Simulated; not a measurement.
**How much does the functional matter for the cell of Sr$_{3}$SnO?**

The starting cell is an entry of the Crystallography Open Database (1981):

```
Sr Sn O
1.0
     5.12000    0.00000    0.00000
     0.00000    5.12000    0.00000
     0.00000    0.00000    5.12000
Sr Sn O
3 1 1
Direct
  0.00000 0.50000 0.50000
  0.50000 0.00000 0.50000
  0.50000 0.50000 0.00000
  0.00000 0.00000 0.00000
  0.50000 0.50000 0.50000
```

Atoms and cell were relaxed at zero pressure with plane-wave PAW DFT (one set of PAW datasets, made under PBE, for all functionals; 420 eV; 6×6×6 Γ-centred mesh, fermi-dirac occupations of width 0.100 eV; no spin polarisation, no spin-orbit coupling, no dispersion correction), keeping the symmetry (Pm-3m, No. 221).

Problem. How do the functionals compare with each other and with the entry?

Solution. The relaxed conventional cells:

| functional | a (Å) | volume (Å³/atom) | formation energy (eV/atom) |
| --- | --- | --- | --- |
| LDA | 5.026 | 25.39 | -1.718 |
| PBEsol | 5.092 | 26.41 | -1.575 |
| PBE | 5.174 | 27.70 | -1.505 |
| the entry | 5.120 | 26.84 | – |

LDA gives the smallest volume and PBE the largest, 9.1 % more, the usual order, since LDA overbinds and PBE's gradient terms loosen the lattice. Against the entry's volume: LDA -5.4 %, PBEsol -1.6 %, PBE +3.2 %; PBEsol comes nearest. The formation energies span 0.21 eV an atom, lowest under LDA.

Caveats: each relaxation keeps the start's symmetry, so a distorted cell may lie lower; computed cells are at 0 K with fixed nuclei, while the entry holds thermal expansion, often some tenths of a per cent in volume and more in soft crystals; formation energies are at zero smearing against the elements' usual phases under the same functional, gases as free molecules, uncorrected.

Time and hardware: 4 timed runs behind this (inputs of 5 atoms) needed 14 to 25 s of wall time each, on 2 threads of Arm Neoverse V1. Launch command: `dft run input.yaml --threads 2 --pin off --max-ram 5632MiB --backend cpu --events-out ev --progress --plain --runs-dir out`. The hosts were shared, so the times are rough. The program was a development build.
